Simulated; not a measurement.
Crystal: ZnF2.

```
CELL_PARAMETERS angstrom
4.70480 0.00000 0.00000
0.00000 4.70480 0.00000
0.00000 0.00000 3.13380
ATOMIC_POSITIONS crystal
Zn 0.50000 0.50000 0.50000
Zn 0.00000 0.00000 0.00000
F 0.80240 0.19760 0.50000
F 0.69760 0.69760 0.00000
F 0.19760 0.80240 0.50000
F 0.30240 0.30240 0.00000
```

| Quantity | Value |
| --- | --- |
| Program | unnamed code |
| Task | relaxation of cell and atoms |
| Functional | PBE |
| Potentials or basis | SPMS NC |
| Cutoff | 1007 eV (not typed: the program's choice for these potentials) |
| k mesh | 6 × 6 × 9 |
| Occupations | fermi-dirac, width 0.05 eV |
| Spin | no spin polarisation |

At the start: volume 11.56 Å³/atom.

Problem. How do energy, volume and symmetry change on relaxing?

Solution. It ends after 9 steps and the volume is 12.14 Å³/atom (+5.0 %); space group P4_2/mnm (No. 136, to 0.05 Å).

Step by step:
```csv
step,energy change (eV),largest force (eV/Å),volume (Å³)
1,0.0000,0.0300,69.37
2,-0.0356,0.0414,70.91
3,-0.0463,0.0370,72.45
4,-0.0466,0.0146,72.51
5,-0.0467,0.0013,72.62
6,-0.0467,0.0007,72.64
7,-0.0559,0.0010,72.64
8,-0.0557,0.0002,72.84
9,-0.0561,0.0002,72.84
```

Final structure:
```cif
data_structure
_symmetry_space_group_name_H-M 'P 1'
_symmetry_Int_Tables_number 1
_cell_length_a 4.7921
_cell_length_b 4.7921
_cell_length_c 3.1719
_cell_angle_alpha 90.000
_cell_angle_beta 90.000
_cell_angle_gamma 90.000
_cell_volume 72.84
loop_
_atom_site_label
_atom_site_type_symbol
_atom_site_fract_x
_atom_site_fract_y
_atom_site_fract_z
_atom_site_occupancy
Zn1 Zn 0.50000 0.50000 0.50000 1
Zn2 Zn 0.00000 0.00000 0.00000 1
F1 F 0.80442 0.19558 0.50000 1
F2 F 0.69558 0.69558 0.00000 1
F3 F 0.19558 0.80442 0.50000 1
F4 F 0.30442 0.30442 0.00000 1
```

Caveat: the plane-wave basis is chosen anew once the cell has moved, so the energies of steps on either side of that aren't comparable; the pressure holds a Pulay correction of +0.3 GPa for the finite cutoff.

Timing: the PBE cell relaxation behind this (6 atoms in its input) took 1.8 min of wall time on 2 threads of Arm Neoverse V2, with a peak memory of 0.64 GiB. Launch command: `dft run input.yaml --threads 2 --pin off --max-ram 5632MiB --backend cpu --events-out ev --progress --plain --runs-dir out`. The host was shared, so the time is rough. The program was a development build.
